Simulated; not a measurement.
## CrAgSe2

Computed with an electronic-structure code (plane waves, PAW, 420 eV cutoff): PBE, scalar-relativistic, collinear spin, 10×10×10 k-mesh, Gaussian smearing of 0.05 eV; PAW files: the program's generated set soft_2.

```
CELL_PARAMETERS angstrom
1.87704 1.08371 7.02765
-1.87704 1.08371 7.02765
0.00000 -2.16742 7.02765
ATOMIC_POSITIONS crystal
Cr 0.99543 0.99543 0.99543
Ag 0.14593 0.14593 0.14593
Se 0.26693 0.26693 0.26693
Se 0.72871 0.72871 0.72871
```

The chain of runs began from a cell as deposited in COD, expanded in volume.

Magnetic state: ferromagnetic, site spin moments Cr 2.83; Se -0.09, -0.05 μB.

The run above is the reference. The same cell was run again with other input settings; several of them aren't fit for production, so the rows show the settings' effect and aren't properties of the material.

```tsv
keys changed	outcome	ΔE (meV/atom)	P (GPa)	gap on the mesh (eV)	cell moment (μB)	largest force component (eV/Å)	SCF iterations	rough core-seconds	new warnings
none (reference)	converged	0.0	0.0	0.36	3.00	0.002	–	–	–
hamiltonian.pseudopotentials: {"kind": "paw", "source": "jth"}	converged	–	1.0	0.37	3.00	0.122	13	70	cutoff below recommended; radial quadrature taken
kpoints.mp_grid.grid: [10, 10, 10] → [8, 8, 8]; scf.algorithm: "density_mixing"	converged	0.1	0.0	0.44	3.00	0.002	13	60	–
basis.ecutrho_ratio: 4 → 6; scf.occupations.method: "gaussian" → "cold"; scf.occupations.width: 0.05 → 0.15	converged	0.0	0.0	0.36	3.00	0.002	20	170	–
scf.eigensolver.kind: "davidson"	converged	0.0	0.0	0.36	3.00	0.002	12	160	–
```

These changes also left energy (to 0.1 meV/atom), pressure, gap, moment and forces as in the reference: scf.mixing.preconditioner: "kerker" | scf.occupations.width: 0.05 → null; scf.occupations.method: "gaussian" → "tetrahedron_uncorrected".

ΔE is the energy with the smearing extrapolated to zero. It is left out where the change alters the Hamiltonian or the spin treatment. The varied runs start from atomic densities (corrected by the program's trained start where that serves), with the default search for lower states unless a row changes it, while the reference went on from a saved state, so a magnet may end in another state whatever the setting.

Problem. What happens with these changes: basis.ecutwfc: 420 → "300 eV"; crystal.symmetry: {"detect": false}?

Solution. outcome converged, ΔE (meV/atom) 108.9, P (GPa) 0.0, gap on the mesh (eV) 0.34, cell moment (μB) 3.00, largest force component (eV/Å) 0.008, SCF iterations 12, rough core-seconds 200, new warnings cutoff below recommended.

Problem. What happens with these changes: kpoints.mp_grid.grid: [10, 10, 10] → [8, 8, 8]; basis.ecutwfc: 420 → "51.4 Ry"?

Solution. outcome converged, ΔE (meV/atom) -1.5, P (GPa) 0.0, gap on the mesh (eV) 0.44, cell moment (μB) 3.00, largest force component (eV/Å) 0.001, SCF iterations 13, rough core-seconds 120.

Other pseudopotential files need their own cutoff; where it is too low, pressure and moments show the cutoff and not the files.

1 further run (cut off, refused for memory, with changed atoms or starts, or in doubt) is left out.

Of the reference: The run wasn't fully tested for a lower electronic state. Site moments are of spin, integrated over atomic spheres. The relaxed cell is 4 % larger in volume than the cell of this structure in the Crystallography Open Database (20.66 Å³/atom, 1973).

Hardware for the timed runs behind this: 4 threads of Arm Neoverse V2. The hosts were shared with other jobs. The program was a development build.
